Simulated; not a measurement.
Crystal: BaMn2Sb2.

```
Ba Sb Mn
1.0
    -2.26515    2.26515    6.47191
     2.26515   -2.26515    6.47191
     2.26515    2.26515   -6.47191
Ba Sb Mn
1 2 2
Direct
  0.00000 0.00000 0.00000
  0.36377 0.36377 0.00000
  0.63623 0.63623 0.00000
  0.25000 0.75000 0.50000
  0.75000 0.25000 0.50000
```

The cell is a database's computed one.

Base run:

* Program: an electronic-structure code
* Functional: PBE
* Potentials or basis: built-in PAW
* Cutoff: 420 eV (not typed: the program's choice for these potentials)
* k mesh: 7 × 7 × 7
* Occupations: fermi-dirac, width 0.05 eV
* Spin: collinear spin, ferromagnetic start
* Starting moments: [0.0, 0.0, 0.0, 3.0, 3.0] μB
* Fixed moment: 6 μB

Its results: pressure -2.6 GPa; site moments Ba -0.05; Sb -0.11; Mn +3.14 μB; largest force 0.426 eV/Å.

Q: After a change of settings the same cell gave: pressure 0.8 GPa; site moments Ba +0.07; Sb -0.04; Mn +3.68 μB; largest force 0.128 eV/Å. Which change was it?
A. fixed moment from 6 μB to 8 μB; moments at the start from [0.0, 0.0, 0.0, 3.0, 3.0] to [0.0, 0.0, 0.0, 4.0, 4.0]
B. fixed moment from 6 μB to 10 μB; moments at the start from [0.0, 0.0, 0.0, 3.0, 3.0] to [0.0, 0.0, 0.0, 5.0, 5.0]
C. fixed moment from 6 μB to 2 μB; moments at the start from [0.0, 0.0, 0.0, 3.0, 3.0] to [0.0, 0.0, 0.0, 1.0, 1.0]
D. fixed moment from 6 μB to 12 μB; moments at the start from [0.0, 0.0, 0.0, 3.0, 3.0] to [0.0, 0.0, 0.0, 6.0, 6.0]

A: A.

Caveats: the total moment is fixed, so each spin has its own Fermi level; only a ferromagnetic start was run, and an antiferromagnetic order may lie lower in energy; the thresholds are loose for stress.

Run times: 7 timed runs behind this (PBE single point; inputs of 5 atoms) took 18 to 34 s of wall time each (median 23 s), on 2 threads of Arm Neoverse V2. Launch command: `dft run input.yaml --threads 2 --pin off --max-ram 5632MiB --backend cpu --events-out ev --progress --plain --runs-dir out`. The hosts were shared with other jobs. The program was a development build.
